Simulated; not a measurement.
# Relaxation of Cu2Se

The start is Cu2Se, a database entry, slightly rescaled. Where does it settle when we relax cell and atoms, and what is it like there?

All numbers below are computed with an electronic-structure code (DFT, PBE, collinear spin, plane waves, PAW).

## (1) The structure

The structure is cubic, space group F-43m (No. 216). The conventional cell has a = 5.930 Å, b = 5.930 Å, c = 5.930 Å, α = 90.00°, β = 90.00°, γ = 90.00°. Cu (site symmetry -43m) is surrounded by 4 Cu at 2.57 Å and 4 Se at 2.57 Å. Cu (site symmetry -43m) has 4 Cu at 2.57 Å as nearest neighbours. Se (site symmetry -43m) is surrounded by 4 Cu at 2.57 Å.

In its conventional cell, by symmetry (the run takes the cell typed in the input):

```cif
data_structure
_symmetry_space_group_name_H-M 'F-43m'
_symmetry_Int_Tables_number 216
_cell_length_a 5.9297
_cell_length_b 5.9297
_cell_length_c 5.9297
_cell_angle_alpha 90.000
_cell_angle_beta 90.000
_cell_angle_gamma 90.000
_cell_volume 208.50
loop_
_atom_site_label
_atom_site_type_symbol
_atom_site_symmetry_multiplicity
_atom_site_Wyckoff_symbol
_atom_site_fract_x
_atom_site_fract_y
_atom_site_fract_z
_atom_site_occupancy
Cu1 Cu 4 d 0.25000 0.25000 0.75000 1
Cu2 Cu 4 b 0.50000 0.00000 0.00000 1
Se1 Se 4 a 0.00000 0.00000 0.00000 1
```

It starts from an earlier solution of the starting cell (checkpoint.read).

## (2) Relaxing

input.yaml

```yaml
crystal:
  lattice:
    - [0.0, 2.96484968, 2.96484968]
    - [2.96484968, 0.0, 2.96484968]
    - [2.96484968, 2.96484968, 0.0]
  atoms:
    - { symbol: Cu, position: [0.25, 0.25, 0.25], spin: 1.0 }
    - { symbol: Cu, position: [0.5, 0.5, 0.5], spin: 1.0 }
    - { symbol: Se, position: [0.0, 0.0, 0.0] }
kpoints:
  mp_grid: { grid: [7, 7, 7], shift: [0, 0, 0] }
magnetization:
  spin_polarized: true
scf:
  occupations: { method: gaussian, width: 0.2365 }
  lower_state_search: "off"
hamiltonian:
  pseudopotentials: { kind: paw }
  xc: pbe
basis:
  ecutwfc: 420
  fft_grid_basis: typed
relax:
  max_steps: 80
  cell: { p_target: 0.0 }
output:
  forces: true
  stress: true
  eigenvalues: true
  bader: true
  populations: true
  elf: true
  write_potential: true
  volumetric_format: npy
  dos:
    e_range: [-12, 8]
    de: 0.05
    projected: { site_lists: { Cu: [Cu], Se: [Se] } }
  write_density: true
checkpoint:
  read: saved_state
```

The run is started by

```console
> dft run input.yaml --threads 2 --pin off --max-ram 4096MiB --backend cpu --events-out ev --progress --plain --runs-dir out
```

Output:

```text
Warning: checkpoint.read: basis.xc_grid differs: saved 1, current 2 (points along each axis for each point of the dense box; where the key is left out runs that use forces, runs that use the stress, dielectric runs by a finite field, finite-displacement phonons, runs of phonons.displacement_patterns under a GGA or a meta-GGA, phonons by method: dfpt, dielectric runs by the response, runs on support functions, runs on PAW files under a meta-GGA or a hybrid on one, runs at kind: all_electron or under a hybrid on a GGA, runs under a text's formulas of a gradient, and runs on PAW files that evaluate rPW86 or Becke's exchange or LYP's correlation can take a finer level, which can go by the root key accuracy; a number is taken as typed: the saved number, typed, holds this deck to the state's level, where the deck is accepted there); the SCF iterates at this deck's level from the saved density; a trajectory continued from that state goes on on another energy surface; basis.xc_grid: 1, typed and accepted, keeps it on the saved one
Warning: RAYON_NUM_THREADS=2 ignored (pool sized by the plan → 2); use --threads N
Engine: dft, aarch64-unknown-linux-gnu
Pseudopotentials: kind: paw
Pseudopotential: Cu, paw, valence charge 19, recommended cutoff 420 eV (normal), Cu.paw
Pseudopotential: Se, paw, valence charge 16, recommended cutoff 420 eV (normal), Se.paw
Functional definition: PBE
  parameter kappa = 0.804
  parameter beta = 0.06672455060314922
  exchange = pbe_x(kappa = kappa, mu = beta*pi^2/3)
  correlation = pbe_c(beta = beta)
Crystal: 3 atoms, lattice volume = 52.124 Å³
Basis set: ecut = 420 eV, 965 PW (Γ), exchange–correlation on 60×60×60 points (8 copies of the dense FFT grid, shifted against one another)
Bands: 34, of which v1, the nominal top of the filled ones, is band 27 counted from 1 (26 counted from 0)
Symmetry: 24 space group operations
Space group: F-43m (ITA 216), of the structure as read, at distance tolerance 3.7e-5 Å
Magnetic group: BNS 216.74 (UNI 1576), of the structure as read, at distance tolerance 3.7e-5 Å
k-points: 20 of 343 (time reversal used)
Non-local potential: Cu, projectors of the file, l = 0: 3, l = 1: 2, l = 2: 3, l = 3: 1
Non-local potential: Se, projectors of the file, l = 0: 2, l = 1: 2, l = 2: 3, l = 3: 1
PAW form: soft (Blöchl's): semilocal exchange-correlation on the pseudo side does not see the compensation charge
PAW one-centre angular grid: Cu, 590 points (default); XC on 64 Gauss nodes
PAW one-centre angular grid: Se, 590 points (default); XC on 64 Gauss nodes
Initial density: read from a saved state, or passed on in memory by an earlier SCF of this step, an earlier step, the calling program or the single point that the run made first
Starting moments: Σ|m| = 2 μB on 2 of 3 sites; this step starts from the density that it was given
Initial wavefunctions: pseudopotential atomic-orbital guess
Functional: x = pbe(κ = 0.804, μ = 0.2195149727645171), c = pbe(β = 0.06672455060314922)
iter 1 solved again at ethr=1.97e-6 eV; its pass at ethr=3.10e-3 eV (dr2=1.06e-3 eV) is discarded
SCF iter   1: F=—  HF=-18719.055079 eV  |F-HF|=—  |Δ(HF+E_count)|=         —  Δρ=6.68e-3 (↑6.68e-3 ↓6.18e-3)  dr2=1.05e-3  dr2_m=1.89e-2  M=-0.001 μB ∫|m|=0.014 μB  β_m=0.30  ethr=1.97e-6  ⟨swp⟩=2.1  Hψ=7315  notcnv=0
preconditioner: auto → Kerker (q_TF=auto, 2.744 Å⁻¹)  [metal: Δε(μ)=0.194 eV  Ē_g=9.764 eV  σ=0.236 eV  W_gap=0.43  n_scr=14 (ndim 8)  ℏωp=27.2 eV  f_vac=0.078  D(μ)=0.59/eV (n_scr^D=0)]
spin=Collinear: Kerker preconditioning applied to the charge; magnetization (m = ρ↑ − ρ↓) channel mixes plain (no charge-response kernel on spin).
SCF iter   2: F=—  HF=-18719.131541 eV  |F-HF|=—  |Δ(HF+E_count)|=   7.65e-2  Δρ=4.70e-3 (↑4.70e-3 ↓4.33e-3)  dr2=3.63e-4  dr2_m=9.28e-3  M=-0.000 μB ∫|m|=0.011 μB  β_m=0.30  ethr=1.94e-6  ⟨swp⟩=2.0  Hψ=2058  notcnv=0
SCF iter   3: F=—  HF=-18719.182026 eV  |F-HF|=—  |Δ(HF+E_count)|=   5.05e-2  Δρ=3.25e-3 (↑3.25e-3 ↓3.04e-3)  dr2=1.49e-4  dr2_m=4.57e-3  M=-0.000 μB ∫|m|=0.009 μB  β_m=0.30  ethr=6.73e-7  ⟨swp⟩=2.1  Hψ=2128  notcnv=0
SCF iter   4: F=—  HF=-18719.212338 eV  |F-HF|=—  |Δ(HF+E_count)|=   3.03e-2  Δρ=2.18e-3 (↑2.18e-3 ↓2.17e-3)  dr2=2.48e-5  dr2_m=2.25e-3  M=0.000 μB ∫|m|=0.007 μB  β_m=0.30  ethr=2.77e-7  ⟨swp⟩=2.5  Hψ=2086  notcnv=0
SCF iter   5: F=—  HF=-18719.228705 eV  |F-HF|=—  |Δ(HF+E_count)|=   1.64e-2  Δρ=1.55e-3 (↑1.51e-3 ↓1.55e-3)  dr2=1.62e-5  dr2_m=1.11e-3  M=0.000 μB ∫|m|=0.005 μB  β_m=0.30  ethr=4.59e-8  ⟨swp⟩=3.0  Hψ=2717  notcnv=0
SCF iter   6: F=—  HF=-18719.237400 eV  |F-HF|=—  |Δ(HF+E_count)|=   8.69e-3  Δρ=1.10e-3 (↑1.06e-3 ↓1.10e-3)  dr2=9.05e-6  dr2_m=5.48e-4  M=0.000 μB ∫|m|=0.004 μB  β_m=0.30  ethr=3.01e-8  ⟨swp⟩=2.8  Hψ=2551  notcnv=0
SCF iter   7: F=—  HF=-18719.242071 eV  |F-HF|=—  |Δ(HF+E_count)|=   4.67e-3  Δρ=7.57e-4 (↑7.53e-4 ↓7.57e-4)  dr2=4.45e-6  dr2_m=2.71e-4  M=0.000 μB ∫|m|=0.003 μB  β_m=0.30  ethr=1.68e-8  ⟨swp⟩=3.0  Hψ=2642  notcnv=0
SCF iter   8: F=—  HF=-18719.244344 eV  |F-HF|=—  |Δ(HF+E_count)|=   2.27e-3  Δρ=5.33e-4 (↑5.33e-4 ↓5.27e-4)  dr2=9.15e-7  dr2_m=1.34e-4  M=0.000 μB ∫|m|=0.003 μB  β_m=0.30  ethr=8.24e-9  ⟨swp⟩=2.0  Hψ=2434  notcnv=0
SCF iter   9: F=—  HF=-18719.245515 eV  |F-HF|=—  |Δ(HF+E_count)|=   1.17e-3  Δρ=3.75e-4 (↑3.75e-4 ↓3.71e-4)  dr2=1.89e-7  dr2_m=6.63e-5  M=0.000 μB ∫|m|=0.002 μB  β_m=0.30  ethr=1.69e-9  ⟨swp⟩=2.8  Hψ=2544  notcnv=0
Mixer restart at iter 9: flushing history
spin-set hold released at iteration 9 (site moments contracting): the magnetisation degrees of freedom join the quasi-Newton model from the next iteration; the mixer history was flushed
SCF iter  10: F=—  HF=-18719.245996 eV  |F-HF|=—  |Δ(HF+E_count)|=   4.80e-4  Δρ=2.64e-4 (↑2.64e-4 ↓2.61e-4)  dr2=8.97e-8  dr2_m=3.29e-5  M=0.000 μB ∫|m|=0.002 μB  β_m=0.65  ethr=3.51e-10  ⟨swp⟩=2.4  Hψ=2468  notcnv=0
SCF iter  11: F=—  HF=-18719.246587 eV  |F-HF|=—  |Δ(HF+E_count)|=   5.91e-4  Δρ=2.26e-5 (↑1.99e-5 ↓2.26e-5)  dr2=3.01e-7  dr2_m=1.00e-7  M=0.000 μB ∫|m|=0.000 μB  β_m=0.71  ethr=1.66e-10  ⟨swp⟩=3.0  Hψ=3017  notcnv=0
SCF iter  12: F=—  HF=-18719.246587 eV  |F-HF|=—  |Δ(HF+E_count)|=   2.28e-7  Δρ=2.67e-5 (↑2.67e-5 ↓2.39e-5)  dr2=7.51e-7  dr2_m=4.48e-8  M=0.000 μB ∫|m|=0.000 μB  β_m=0.71  ethr=1.66e-10  ⟨swp⟩=2.0  Hψ=2451  notcnv=0
iter 13 did not close the SCF: its close was put off for a magnetic moment that had not settled (scf_convergence_deferred on its scf_iter line)
SCF iter  13: F=-18719.246587 eV  HF=-18719.246587 eV  |F-HF|=5.26e-9  |Δ(HF+E_count)|=   3.99e-8  Δρ=6.94e-6 (↑3.88e-6 ↓6.94e-6)  dr2=1.17e-8  dr2_m=1.04e-8  M=0.000 μB ∫|m|=0.000 μB  β_m=0.82  ethr=1.66e-10  ⟨swp⟩=5.3  Hψ=8225  notcnv=0
iter 14 did not close the SCF: its close was put off for a magnetic moment that had not settled (scf_convergence_deferred on its scf_iter line)
SCF iter  14: F=-18719.246587 eV  HF=-18719.246587 eV  |F-HF|=1.55e-8  |Δ(HF+E_count)|=   9.92e-9  Δρ=3.63e-6 (↑3.63e-6 ↓2.30e-6)  dr2=1.06e-8  dr2_m=3.85e-10  M=0.000 μB ∫|m|=0.000 μB  β_m=0.70  ethr=2.17e-11  ⟨swp⟩=5.3  Hψ=7740  notcnv=0
iter 15 did not close the SCF: its close was put off for a magnetic moment that had not settled (scf_convergence_deferred on its scf_iter line)
SCF iter  15: F=-18719.246587 eV  HF=-18719.246587 eV  |F-HF|=5.21e-9  |Δ(HF+E_count)|=   2.25e-9  Δρ=2.44e-6 (↑1.88e-6 ↓2.44e-6)  dr2=5.23e-9  dr2_m=8.05e-11  M=0.000 μB ∫|m|=0.000 μB  β_m=0.60  ethr=1.96e-11  ⟨swp⟩=5.0  Hψ=7672  notcnv=0
SCF iter  16: F=-18719.246587 eV  HF=-18719.246587 eV  |F-HF|=1.46e-10  |Δ(HF+E_count)|=  1.16e-10  Δρ=6.99e-7 (↑6.25e-7 ↓6.99e-7)  dr2=6.35e-10  dr2_m=1.30e-11  M=0.000 μB ∫|m|=0.000 μB  ethr=9.68e-12  ⟨swp⟩=5.0  Hψ=6915  notcnv=0
the search or the solves at the SCF's close seem to have found levels that the self-consistency loop had missed (the run counts 2). By its estimate they hold under 1e-12 electrons; where the run keeps them, the occupations were computed again with them
WARN: the starting moments were not kept: the SCF closed with an absolute magnetisation of 1.7e-6 μB, where they sum to 2 μB in size (2 sites). That is at most 0.1 of that sum. Measured as dr2_m measures the in/out step, that magnetisation stands 2.6e-13 eV from none, at or under the dr2_threshold of 1.0e-7 eV: it is no larger than a step whose dr2_m would equal this threshold. The system may hold no moment; this SCF shows only that its start led to no more than that. This SCF took its magnetisation from a saved state (the deck's checkpoint.read, a session's seed or a resume), or from the single point or search that the run made first, and not from the starting moments. Where the run's atoms have moved since that state, how it is taken is a key of its own (checkpoint.density_extrapolation: follow_atoms, where typed, takes the whole of its magnetisation to them with its atoms, but for some exceptions; the density_extrapolation keyword of a session's seed is the same key). To be rid of a resumed run's state, run its deck in a fresh run directory. To be rid of the state of a single point that the run made first, give starting moments in the input or, where a deck that gives them still makes one, type scf.lower_state_search: off. To try another start, run it without that state.
SCF 1 converged in 16 iterations: F = -18719.246587 eV  dr2 = 6.35e-10
relax step   1: F+E_penalty+E_count = -18719.24658700 eV  Δ(F+E_penalty+E_count) = +0.000e0 eV  max|allowed force component| = 1.010e-16 eV/Å  Δτ_max = 0.0000 Å  P = -4.802 GPa  Ω = 52.124 Å³  (16 SCF iters, dr2 threshold 1.00e-7 eV, accepted)
Crystal: 3 atoms, lattice volume = 49.665 Å³
Basis set: ecut = 420 eV, 941 PW (Γ), exchange–correlation on 60×60×60 points (8 copies of the dense FFT grid, shifted against one another)
Initial density: handed on by an earlier stage of this run
Initial wavefunctions: those handed on with the density
iter 1 solved again at ethr=2.39e-5 eV; its pass at ethr=3.10e-3 eV (dr2=1.29e-2 eV) is discarded
SCF iter   1: F=—  HF=-18719.296625 eV  |F-HF|=—  |Δ(HF+E_count)|=         —  Δρ=5.58e-3 (↑5.58e-3 ↓2.57e-3)  dr2=1.31e-2  dr2_m=4.04e-3  M=0.002 μB ∫|m|=0.006 μB  β_m=0.30  ethr=2.39e-5  ⟨swp⟩=2.0  Hψ=6054  notcnv=0
preconditioner: auto → none  [insulator: Δε(μ)=0.249 eV  Ē_g=10.057 eV  σ=0.236 eV  W_gap=0.52  n_scr=14 (ndim 8)  ℏωp=27.9 eV  f_vac=0.068  D(μ)=0.55/eV (n_scr^D=0)  ε∞_Penn≈8.7]
SCF iter   2: F=—  HF=-18719.296559 eV  |F-HF|=—  |Δ(HF+E_count)|=   6.55e-5  Δρ=3.39e-3 (↑2.31e-3 ↓3.39e-3)  dr2=5.76e-3  dr2_m=1.98e-3  M=0.001 μB ∫|m|=0.005 μB  β_m=0.27  ethr=2.39e-5  ⟨swp⟩=2.0  Hψ=2036  notcnv=0
SCF iter   3: F=—  HF=-18719.295681 eV  |F-HF|=—  |Δ(HF+E_count)|=   8.78e-4  Δρ=2.19e-3 (↑2.19e-3 ↓1.57e-3)  dr2=1.03e-3  dr2_m=1.35e-3  M=0.001 μB ∫|m|=0.004 μB  β_m=0.35  ethr=1.07e-5  ⟨swp⟩=2.0  Hψ=1819  notcnv=0
SCF iter   4: F=—  HF=-18719.296294 eV  |F-HF|=—  |Δ(HF+E_count)|=   6.14e-4  Δρ=1.62e-3 (↑1.62e-3 ↓9.18e-4)  dr2=1.50e-3  dr2_m=2.65e-4  M=0.001 μB ∫|m|=0.002 μB  β_m=0.27  ethr=1.90e-6  ⟨swp⟩=2.0  Hψ=2011  notcnv=0
SCF iter   5: F=—  HF=-18719.296126 eV  |F-HF|=—  |Δ(HF+E_count)|=   1.68e-4  Δρ=2.51e-4 (↑2.51e-4 ↓2.32e-4)  dr2=1.88e-5  dr2_m=2.24e-5  M=0.000 μB ∫|m|=0.002 μB  β_m=0.37  ethr=1.90e-6  ⟨swp⟩=2.0  Hψ=1737  notcnv=0
SCF iter   6: F=—  HF=-18719.296135 eV  |F-HF|=—  |Δ(HF+E_count)|=   8.78e-6  Δρ=8.19e-5 (↑6.93e-5 ↓8.19e-5)  dr2=4.13e-6  dr2_m=1.03e-6  M=-0.000 μB ∫|m|=0.001 μB  β_m=0.57  ethr=3.48e-8  ⟨swp⟩=2.1  Hψ=1956  notcnv=0
iter 7 did not close the SCF: its close was put off for a magnetic moment that had not settled (scf_convergence_deferred on its scf_iter line)
SCF iter   7: F=-18719.296136 eV  HF=-18719.296136 eV  |F-HF|=7.41e-8  |Δ(HF+E_count)|=   1.32e-6  Δρ=1.37e-5 (↑1.37e-5 ↓9.35e-6)  dr2=2.03e-8  dr2_m=5.31e-8  M=-0.000 μB ∫|m|=0.000 μB  β_m=0.73  ethr=5.56e-10  ⟨swp⟩=7.7  Hψ=9044  notcnv=0
iter 8 did not close the SCF: its close was put off for a magnetic moment that had not settled (scf_convergence_deferred on its scf_iter line)
SCF iter   8: F=-18719.296136 eV  HF=-18719.296136 eV  |F-HF|=4.19e-9  |Δ(HF+E_count)|=   9.03e-8  Δρ=6.44e-6 (↑4.27e-6 ↓6.44e-6)  dr2=3.50e-9  dr2_m=1.27e-8  M=-0.000 μB ∫|m|=0.000 μB  β_m=0.86  ethr=3.77e-11  ⟨swp⟩=5.0  Hψ=7706  notcnv=0
iter 9 did not close the SCF: its close was put off for a magnetic moment that had not settled (scf_convergence_deferred on its scf_iter line)
SCF iter   9: F=-18719.296136 eV  HF=-18719.296136 eV  |F-HF|=2.68e-9  |Δ(HF+E_count)|=   1.22e-8  Δρ=1.44e-6 (↑7.06e-7 ↓1.44e-6)  dr2=1.50e-9  dr2_m=2.23e-10  M=-0.000 μB ∫|m|=0.000 μB  β_m=0.78  ethr=6.48e-12  ⟨swp⟩=5.1  Hψ=7325  notcnv=0
SCF iter  10: F=-18719.296136 eV  HF=-18719.296136 eV  |F-HF|=3.64e-11  |Δ(HF+E_count)|=  9.39e-10  Δρ=2.51e-7 (↑1.62e-7 ↓2.51e-7)  dr2=4.66e-11  dr2_m=4.20e-12  M=-0.000 μB ∫|m|=0.000 μB  ethr=2.79e-12  ⟨swp⟩=5.0  Hψ=7030  notcnv=0
the starting moments were not kept: the SCF closed with an absolute magnetisation of 1.9e-6 μB, where they sum to 2 μB in size (2 sites). That is at most 0.1 of that sum. Measured as dr2_m measures the in/out step, that magnetisation stands 1.0e-12 eV from none, at or under the dr2_threshold of 3.0e-7 eV: it is no larger than a step whose dr2_m would equal this threshold.
SCF 2 converged in 10 iterations: F = -18719.296136 eV  dr2 = 4.66e-11
relax step   2: F+E_penalty+E_count = -18719.29613642 eV  Δ(F+E_penalty+E_count) = -4.955e-2 eV  max|allowed force component| = 6.910e-17 eV/Å  Δτ_max = 0.0000 Å  P = -1.341 GPa  Ω = 49.665 Å³  energy of the carried Pulay correction = +1.097e-3 eV  (10 SCF iters, dr2 threshold 3.00e-7 eV, accepted)
Crystal: 3 atoms, lattice volume = 48.774 Å³
iter 1 solved again at ethr=3.57e-6 eV; its pass at ethr=3.10e-3 eV (dr2=1.93e-3 eV) is discarded
```

[end of part 1 of 2]

Run time: the run behind this (3 atoms in its input) took 46 s on 2 threads of Arm Neoverse V1, with a peak memory of 0.38 GiB. The host was shared, and the program was a development build.
